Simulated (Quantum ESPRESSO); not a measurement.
# TiAu: equation of state with PBE

TiAu:

```xyz
2
Lattice="3.2540 0.0000 0.0000 0.0000 3.2540 0.0000 0.0000 0.0000 3.2540" Properties=species:S:1:pos:R:3 pbc="T T T"
Au    0.0000    0.0000    0.0000
Ti    1.6270    1.6270    1.6270
```

Measurements of this composition are mostly on another form, of space group No. 51.

* Program: Quantum ESPRESSO 7.5
* Task: equation of state
* Functional: PBE
* Potentials or basis: SSSP 1.3 efficiency PBE
* Cutoff: 816 eV
* Density cutoff: 5987 eV
* k mesh: 8 × 8 × 8
* Occupations: fermi-dirac, width 0.05 eV
* Spin: no spin polarisation

| Quantity | Value |
| --- | --- |
| Equilibrium volume | 17.33 Å³/atom |
| Bulk modulus | 142 GPa |
| Pressure derivative of the bulk modulus | 4.8 |

Energy against volume, from the lowest point:
```tsv
volume (Å³/atom)	energy (meV/atom)
16.194	37.43
16.538	17.34
16.883	5.15
17.228	0.00
17.572	1.13
17.917	7.87
18.261	19.59
```

All runs of the series together: 3.4 min on 1 thread of Arm Neoverse V2, with other jobs on the host.

The run has no spin-orbit coupling, so splittings on Au are missing. PBE usually gives volumes a little too large and moduli too small.
